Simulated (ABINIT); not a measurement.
The system is TePd.

```
Te Pd
1.0
     4.15210    0.00000    0.00000
    -2.07605    3.59582    0.00000
     0.00000    0.00000    5.67190
Te Pd
2 2
Direct
  0.66667 0.33333 0.75000
  0.33333 0.66667 0.25000
  0.00000 0.00000 0.50000
  0.00000 0.00000 0.00000
```

Base run:

- Program: ABINIT 10.8.3 (patched build)
- Functional: PBEsol
- Potentials or basis: JTH PAW PBE v2.0
- Cutoff: 707 eV
- k mesh: 7 × 7 × 5
- Occupations: fermi-dirac, width 0.05 eV
- Spin: no spin polarisation

Its results: band gap on the k mesh none (metal or under the smearing width); pressure 0.2 GPa.

Q: After a change of settings the same cell gave: band gap on the k mesh none (metal or under the smearing width); pressure -2.3 GPa. Which change was it?
A. functional from PBEsol to LDA
B. functional from PBEsol to BLYP
C. functional from PBEsol to AM05

A: A.

LDA binds more tightly than PBEsol, so the same cell stands under less pressure.

Caveats: the PAW data sets were made with another functional, which shifts forces and pressure a little; spin-orbit coupling is left out, which moves the levels of the heavy elements.

Wall times with 4 atoms in the input: LDA band structure, 7.5 min; PBEsol band structure, 7.7 min; BLYP band structure, 8.5 min; AM05 band structure, 8.7 min. They ran on one thread of Arm Neoverse V1. Launch command: `abinit run.abi > log 2>&1`. Each time covers all that its run computed. The hosts were shared, so the times are rough.
